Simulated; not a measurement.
The system is ThS.

```
Th S
1.0
     0.00000    2.84100    2.84100
     2.84100    0.00000    2.84100
     2.84100    2.84100    0.00000
Th S
1 1
Cartesian
  0.0000 0.0000 0.0000
  2.8410 2.8410 2.8410
```

Base run:

* Program: an electronic-structure code
* Functional: LDA
* Potentials or basis: built-in PAW
* Cutoff: 420 eV
* Density cutoff: 1680 eV
* k mesh: 8 × 8 × 8
* Occupations: fermi-dirac, width 0.05 eV
* Spin: no spin polarisation

Its results: band gap on the k mesh none (metal or under the smearing width); pressure -3.6 GPa.

Problem. The run is repeated on the same cell with these changes: functional from LDA to BLYP. What comes out?

Solution. Band gap on the k mesh none (metal or under the smearing width); pressure 9.0 GPa.

BLYP binds less tightly than LDA, so the same cell stands under more pressure.

Caveats: spin-orbit coupling is left out, which moves the levels of the heavy elements; the PAW data sets come from PBE, with cores solved anew for the run's functional, which leaves a small shift of forces and pressure; the potentials were made for another functional, which shifts forces and pressure (some runs).

Not every run made on this cell is shown here.

Wall-clock times with 2 atoms in the input: BLYP band structure, 1.3 s on 2 threads of Intel Xeon 6975P-C (Granite Rapids); LDA band structure, 1.7 s on 2 threads of Arm Neoverse V2. The times give a sense of scale, and aren't a controlled comparison. The hosts were shared, and the program was a development build.
